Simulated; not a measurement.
# MgCl₂: levels along high-symmetry lines

```
Mg Cl
1.0
     1.79800    1.03808    5.86300
    -1.79800    1.03808    5.86300
     0.00000   -2.07615    5.86300
Mg Cl
1 2
Direct
  0.00000 0.00000 0.00000
  0.25000 0.25000 0.25000
  0.75000 0.75000 0.75000
```

Atoms are numbered in the order listed.

Conventional cell: a = 3.596 Å, b = 3.596 Å, c = 17.589 Å, α = 90.00°, β = 90.00°, γ = 120.00°. Mg (atom 1) is surrounded by 6 Cl at 2.54 Å. Cl (atom 2) has 3 Mg at 2.54 Å as nearest neighbours.

The cell is COD entry 9009129, as deposited and not checked against the literature; nothing was relaxed. Its inner coordinates are ideal values, not refined ones.

Theory: DFT, PBE, all-electron LAPW, scalar-relativistic.

Settings: a Γ-centred 8×8×8 k mesh, Fermi–Dirac smearing of 0.03 eV, basis error target 1 meV/atom, no spin polarisation.

Points in fractions of the reciprocal vectors of this cell: Γ (0, 0, 0), T (0.5, 0.5, 0.5), H2 (0.812, 0.188, 0.5), H0 (0.5, -0.188, 0.188), L (0.5, 0, 0), S0 (0.344, -0.344, 0), S2 (0.656, 0, 0.344), F (0.5, 0, 0.5). The path joins them by straight lines in the order Γ–T–H2–H0–L–Γ–S0–S2–F; legs that retrace an earlier one aren't tabulated. Energies are in eV from the top of the valence band.

(1) List the levels at S2 between -8 and 6 eV.

(2) List the levels at S0 between -8 and 6 eV.

(3) List the levels at Γ between -8 and 6 eV.

(4) What is the band gap?

Answers

(1) -2.86, -2.37 (×2), -1.73, -0.82, -0.74.

(2) -2.86, -2.37 (×2), -1.73, -0.82, -0.74.

(3) -3.33, -0.49 (×2), -0.09 (×2), 0.00, 5.39.

(4) 5.39 eV, direct at Γ.

Timing: the run behind this (3 atoms in its input) took 23 s on one thread (processor not recorded). The program was a development build.
